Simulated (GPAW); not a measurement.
# ZrSe2 (P-3m1) in GPAW: a series of runs, part 3 of 3

GPAW 26.7.0. Earlier steps stand in the parts before.

**4. Fermi surface, RPBE**

Contents of run.py:

```python
import json
import numpy as np
from ase.dft.bandgap import bandgap
from ase.io import read, write
from ase.units import GPa
from gpaw import GPAW, PW

atoms = read('ZrSe2.cif')

calc = GPAW(mode=PW(600),
            xc='RPBE',
            kpts={'size': (5, 5, 3), 'gamma': True},
            occupations={'name': 'fermi-dirac', 'width': 0.05},
            nbands=24,
            convergence={'density': 1e-05, 'energy': 1e-05},
            mixer={'backend': 'pulay'},
            maxiter=75,
            txt='gpaw.txt')
atoms.calc = calc
energy = atoms.get_potential_energy()
forces = atoms.get_forces()
stress = atoms.get_stress()
calc.write('gs.gpw')
write('result.traj', atoms)
print(f'Energy: {energy:.6f} eV')
print('Forces (eV/A):')
print(forces.round(4))
print('Stress (GPa):', (stress / GPa).round(3))
print('Fermi level:', round(calc.get_fermi_level(), 4), 'eV')
print(f'Gap: {bandgap(calc)[0]:.4f} eV, direct: {bandgap(calc, direct=True)[0]:.4f} eV')

size = (8, 8, 6)
dense = calc.fixed_density(kpts={'size': size, 'gamma': True}, update_fermi_level=True,
                           convergence={'bands': 'CBM+2.0', 'eigenstates': 1e-7}, txt='dense.txt')
ef = dense.get_fermi_level()
index = np.round(dense.get_bz_k_points() * size).astype(int) % size
recip = 2 * np.pi * atoms.cell.reciprocal()
sheets = []
for s, e_kn in enumerate(dense.eigenvalues()):
    for n in range(e_kn.shape[1] - 2):
        if e_kn[:, n].min() < ef < e_kn[:, n].max():
            e = np.empty(size)
            e[tuple(index.T)] = e_kn[dense.get_bz_to_ibz_map(), n] - ef
            de = np.array([(np.roll(e, -1, c) - np.roll(e, 1, c)) * size[c] / 2 for c in range(3)])
            v = np.linalg.norm(np.einsum('vc,cxyz->vxyz', np.linalg.inv(recip), de), axis=0)
            w = np.exp(-(e / 0.1)**2) / (0.1 * np.pi**0.5)
            sheets.append({'spin': s, 'band': n, 'filled': (e < 0).mean(), 'dos': w.mean(), 'bottom': e.min(), 'top': e.max(),
                           'velocity': (w * v).sum() / w.sum() * 1.519267e5, 'slice': e[:, :, 0].round(3).tolist()})
            print(f'spin {s} band {n}: filled share {sheets[-1]["filled"]:.3f}, from {e.min():.3f} to {e.max():.3f} eV,',
                  f'{w.mean():.3f} states/eV, mean velocity {sheets[-1]["velocity"]:.3e} m/s')
print('Fermi level on the dense mesh:', round(ef, 4), 'eV,', len(sheets), 'sheets')
json.dump({'ef': ef, 'sheets': sheets}, open('fermi.json', 'w'))
```

Contents of ZrSe2.cif:

```cif
data_ZrSe2
_cell_length_a 3.79800000
_cell_length_b 3.79800000
_cell_length_c 6.19200000
_cell_angle_alpha 90.00000000
_cell_angle_beta 90.00000000
_cell_angle_gamma 120.00000000
_space_group_name_H-M_alt 'P1'
_space_group_name_Hall 'P 1'
_space_group_IT_number 1
loop_
_space_group_symop_operation_xyz
'x,y,z'
loop_
_atom_site_label
_atom_site_type_symbol
_atom_site_symmetry_multiplicity
_atom_site_Wyckoff_symbol
_atom_site_fract_x
_atom_site_fract_y
_atom_site_fract_z
_atom_site_occupancy
Zr1 Zr 1 a 0.0000000000 0.0000000000 0.0000000000 1
Se1 Se 1 a 0.6666666667 0.3333333333 0.7500000000 1
Se2 Se 1 a 0.3333333333 0.6666666667 0.2500000000 1
```

Potentials or basis: the program's PAW data sets (release 1.2.1) made for this functional, pw.

On the command line:

```sh
$ OMP_NUM_THREADS=1 python run.py
```

gpaw.txt:

```text
__  _  _
 | _ |_)|_||  |
 |__||  | ||/\| - 26.7.0

Input parameters:
  mode=PW(ecut=600.0),
  convergence={'density': 1e-05, 'energy': 1e-05},
  kpts=MonkhorstPack(size=(5, 5, 3), gamma=True),
  maxiter=75,
  mixer=Pulay(name='pulay', nmaxold=16, beta=0.08, weight=20.0, sigma=0.015, g_ss=None),
  nbands=24,
  occupations=Occupations(name='fermi-dirac', width=0.05),
  xc=XC(name='RPBE')

Diagonalizing LCAO Hamiltonian
Converting LCAO to pw mode

            Se

        Se

       Zr

Atoms  # Å, Bohr magnetons
|   | symbol |         x |        y |        z |    initial magnetic moments |
|---|--------|-----------|----------|----------|-----------------------------|
| 0 |     Zr |  0.000000 | 0.000000 | 0.000000 | ( 0.0000,  0.0000,  0.0000) |
| 1 |     Se |  1.899000 | 1.096388 | 4.644000 | ( 0.0000,  0.0000,  0.0000) |
| 2 |     Se | -0.000000 | 2.192776 | 1.548000 | ( 0.0000,  0.0000,  0.0000) |

Unit cell  # Å
| periodic |         x |        y |        z |  lengths |     angles |
|----------|-----------|----------|----------|----------|------------|
|      yes |  3.798000 | 0.000000 | 0.000000 | 3.798000 |  90.000000 |
|      yes | -1.899000 | 3.289164 | 0.000000 | 3.798000 |  90.000000 |
|      yes |  0.000000 | 0.000000 | 6.192000 | 6.192000 | 120.000000 |

Number of symmetries: 12
Symmetry operations  # r_c * U_cc + t_c -> r_c
|    | kind |            matrix            |
|----|------|------------------------------|
|  0 |  σ   |  1, 1, 0,  0,-1, 0,  0, 0, 1 |
|  1 |  S6  |  1, 1, 0, -1, 0, 0,  0, 0,-1 |
|  2 |  E   |  1, 0, 0,  0, 1, 0,  0, 0, 1 |
|  3 |  C2  |  1, 0, 0, -1,-1, 0,  0, 0,-1 |
|  4 |  C2  |  0, 1, 0,  1, 0, 0,  0, 0,-1 |
|  5 |  C3  |  0, 1, 0, -1,-1, 0,  0, 0, 1 |
|  6 |  S6  |  0,-1, 0,  1, 1, 0,  0, 0,-1 |
|  7 |  σ   |  0,-1, 0, -1, 0, 0,  0, 0, 1 |
|  8 |  σ   | -1, 0, 0,  1, 1, 0,  0, 0, 1 |
|  9 |  i   | -1, 0, 0,  0,-1, 0,  0, 0,-1 |
| 10 |  C3  | -1,-1, 0,  1, 0, 0,  0, 0, 1 |
| 11 |  C2  | -1,-1, 0,  0, 1, 0,  0, 0,-1 |

BZ-sampling:
  Number of BZ points: 75
  Number of IBZ points: 12

  Monkhorst-Pack size: [5, 5, 3]
  Monkhorst-Pack shift: [0, 0, 0]

K-points  # in reciprocal-cell coordinates
|     |                                coordinates |     weight |
|-----|--------------------------------------------|------------|
|   0 | (  0.00000000,   0.00000000,   0.00000000) | 0.01333333 |
|   1 | (  0.00000000,   0.00000000,   0.33333333) | 0.02666667 |
|   2 | (  0.20000000,   0.00000000,  -0.33333333) | 0.08000000 |
|   3 | (  0.20000000,   0.00000000,   0.00000000) | 0.08000000 |
|   4 | (  0.20000000,   0.00000000,   0.33333333) | 0.08000000 |
|   5 | (  0.40000000,  -0.20000000,   0.00000000) | 0.08000000 |
[... 75 lines left out ...]
    |    p |        |      20.730 |    1.005 |
    |    d |        |       0.000 |    0.847 |

    Using partial waves for Se as LCAO basis

Reference energy: -230120.585904  # eV

eigensolver:
  PPCG
  Converge bands: occupied
  niter=2

density mixing:
  Pulay-Mixer
  Linear mixing parameters: 0.08
  Old densities: 16
  Fourier metric: weight=20.0, sigma=0.015

occupation numbers:
  Fermi-Dirac:
    width: 0.0500  # eV

poisson solver:
  ecut: 4800.0  # eV

xc functional:
  name: RPBE with 2 nearest neighbor stencil

convergence criteria:
- Maximum integral of absolute [dens]ity change: 1e-05 electrons / valence electron
- Maximum [total energy] change in last 3 cyles: 1e-05 eV / valence electron
- Maximum integral of absolute [eigenst]ate change: 4e-08 eV^2 / valence electron
maximum number of iterations: 75

SCF iterations
|iter     | |      energy | eigst |  dens |
|---------|-|-------------|-------|-------|
|iter:   1| |  -17.745276 | +0.11 |       |
|iter:   2| |  -17.588293 | -1.83 | -1.09 |
|iter:   3| |  -17.351171 | -1.64 | -1.16 |
|iter:   4| |  -17.342267 | -2.39 | -1.43 |
|iter:   5| |  -17.348996 | -2.49 | -1.59 |
|iter:   6| |  -17.351155 | -2.98 | -1.78 |
|iter:   7| |  -17.350604 | -4.01 | -2.52 |
|iter:   8| |  -17.350663 | -4.99 | -2.92 |
|iter:   9| |  -17.350654c| -6.04 | -3.41 |
|iter:  10| |  -17.350664c| -6.49 | -3.67 |
|iter:  11| |  -17.350663c| -7.03 | -4.07 |
|iter:  12| |  -17.350663c| -8.09c| -4.56 |
|iter:  13| |  -17.350663c| -7.77c| -5.11c|

Converged in 13 steps
Energy contributions relative to reference atoms: (reference = -230120.585904)

Energy contributions:
  Kinetic:          27.009285
  Coulomb:         -28.747208
  Zero:              0.251245
  External:          0.000000
  Xc:              -15.863765
  Entropy:          -0.000442
  Spinorbit:         0.000000
  ----------------------------
  Free energy:     -17.350884
  Extrapolated:    -17.350663

dipole moment: (-6.926930, -11.997795, -22.586388)  # |e|*Ang

Fermi level: 5.930
Eigenvalues  # (at kpt = [0.000, 0.000, 0.000])
| band index |      eig [eV] | occ [0-2] |
|------------|---------------|-----------|
|          0 |       -43.825 |     2.000 |
|        ... |               |           |
|          4 |        -7.438 |     2.000 |
|          5 |        -6.185 |     2.000 |
|          6 |         1.087 |     2.000 |
|          7 |         2.994 |     2.000 |
|          8 |         2.994 |     2.000 |
|          9 |         5.664 |     1.990 |
[... 8 lines left out ...]
|         18 |        10.871 |     0.000 |
|         19 |        14.732 |     0.000 |
|        ... |               |           |
|         23 |        18.728 |     0.000 |

Gap: 0.490 eV
Transition (v -> c):
  (s=0, k=0, n=11, [0.00, 0.00, 0.00]) -> (s=0, k=7, n=12, [0.40, 0.00, -0.33])
Direct/indirect transitions are different
Direct gap: 1.065 eV
Transition at: (s=0, k=0, n=11, [0.00, 0.00, 0.00])

Forces  # eV/Ang
|       x |        y |        z |
|---------|----------|----------|
| 0.00000 |  0.00000 |  0.00000 |  # Zr   0
| 0.00000 |  0.00000 | -0.32124 |  # Se   1
| 0.00000 | -0.00000 |  0.32124 |  # Se   2

Stress tensor  # eV/Ang^3
|         x |         y |         z |
|-----------|-----------|-----------|
| -0.022105 |  0.000000 |  0.000000 |
|  0.000000 | -0.022105 | -0.000000 |
|  0.000000 | -0.000000 | -0.030356 |

# Writing to gs.gpw (mode='')
```

stdout:

```text
Energy: -17.350663 eV
Forces (eV/A):
[[ 0.      0.      0.    ]
 [ 0.      0.     -0.3212]
 [ 0.     -0.      0.3212]]
Stress (GPa): [-3.542 -3.542 -4.864 -0.     0.     0.   ]
Fermi level: 5.9303 eV
Gap: 0.4901 eV, direct: 1.0651 eV
Fermi level on the dense mesh: 5.9173 eV, 0 sheets
```

dense.txt:

```text
Diagonalizing LCAO Hamiltonian
Converting LCAO to pw mode
convergence criteria:
- Maximum integral of absolute [eigenst]ate change: 1e-07 eV^2 / valence electron
maximum number of iterations: 75

SCF iterations
|iter     | |      energy | eigst |  dens |
|---------|-|-------------|-------|-------|
|iter:   1| |             | +0.20 |       |
|iter:   2| |             | -1.67 |       |
|iter:   3| |             | -2.92 |       |
|iter:   4| |             | -4.36 |       |
|iter:   5| |             | -5.39 |       |
|iter:   6| |             | -6.73 |       |
|iter:   7| |             | -7.47c|       |
SCF steps: 7
  __  _  _
 | _ |_)|_||  |
 |__||  | ||/\| - 26.7.0

Input parameters:
  mode=PW(ecut=600.0),
  convergence={'bands': 'CBM+2.0', 'eigenstates': 1e-07},
  gpts=array([24, 24, 35]),
  kpts=MonkhorstPack(size=(8, 8, 6), gamma=True),
  maxiter=75,
  mixer=Pulay(name='pulay', nmaxold=16, beta=0.08, weight=20.0, sigma=0.015, g_ss=None),
  nbands=24,
  occupations=Occupations(name='fermi-dirac', width=0.05),
  xc=XC(name='RPBE')
```

It took 24 s on 1 thread of AMD EPYC 9R45 (Zen 5), shared host; peak memory 0.27 GiB.

What came out:

- Free energy: -17.3509 eV
- Pressure: 4.0 GPa
- Largest force: 0.321 eV/Å
- Band gap on the k mesh: 0.49 eV, indirect (least direct gap 1.07 eV)

Forces on the atoms (eV/Å):
```
Zr   0.000  0.000  0.000
Se   0.000  0.000 -0.321
Se   0.000  0.000  0.321
```

Stress tensor (GPa, compression positive):
```
3.54 0.00 0.00
0.00 3.54 0.00
0.00 0.00 4.86
```

Caveat: an odd mesh through Γ misses points on the zone boundary, where band edges often lie; this functional lacks dispersion, which binds the layers, so the pressure and a relaxed spacing across them are unreliable. As with any semilocal functional, this RPBE gap is likely too small.

**5. Overview**

```csv
task,level,potentials or basis,spin,k mesh,maxiter,band path,band points,spin axis theta (degrees),spin axis phi (degrees),other keys,gap on the mesh (eV),pressure (GPa),largest force (eV/Å)
band structure,M06-L,"GPAW PAW data sets (gpaw-data 1.2.1), pw","SOC, no magnetisation",6 × 6 × 3,150,"GMKGALHA,LM,KH",60,90,45,-,0.54,2.1,0.60
band structure,TASK,"GPAW PAW data sets (gpaw-data 1.2.1), pw","SOC, no magnetisation",6 × 6 × 3,150,"GMKGALHA,LM,KH",80,0,0,-,1.06,7.8,0.14
Fermi surface,RPBE,"the program's PAW data sets (release 1.2.1) made for this functional, pw",off,5 × 5 × 3,75,-,-,-,-,"several, not listed",0.49,4.0,0.32
```

Alike in all rows: cell as given; cutoff (eV) 600; smearing fermi-dirac 0.05 eV.

Caveats: spin-orbit coupling was added after a scalar SCF, so levels and gaps hold it while energy, forces, pressure and moments don't (some runs); this program's spin-orbit splittings come out too wide for heavy elements (some runs); the PAW data sets were made with another functional, which shifts forces and pressure a little (some runs); the mesh misses the band edges, which the band path finds closer together (some runs); an odd mesh through Γ misses points on the zone boundary, where band edges often lie (some runs); this functional lacks dispersion, which binds the layers, so the pressure and a relaxed spacing across them are unreliable (some runs).

Absolute energies hang on the potentials; compare differences alone.

**6. Comparison with measurements**

Step 2. A measured gap of ZrSe2 is 1.2 eV (indirect; quoted in “Stress-Tuned Optical Transitions in Layered 1T-MX2 (M= Hf, Zr, Sn; X= S, Se) Crystals”, 2022, arxiv:2210.12074); the calculated 0.46 eV misses it by -0.74 eV. The value is that of M06-L, without temperature or zero-point motion.

Step 3. Against the measured gap of ZrSe2, 1.2 eV (indirect; quoted in “Stress-Tuned Optical Transitions in Layered 1T-MX2 (M= Hf, Zr, Sn; X= S, Se) Crystals”, 2022, arxiv:2210.12074), the calculated 0.99 eV is off by -0.21 eV. The value is that of TASK, without temperature or zero-point motion.
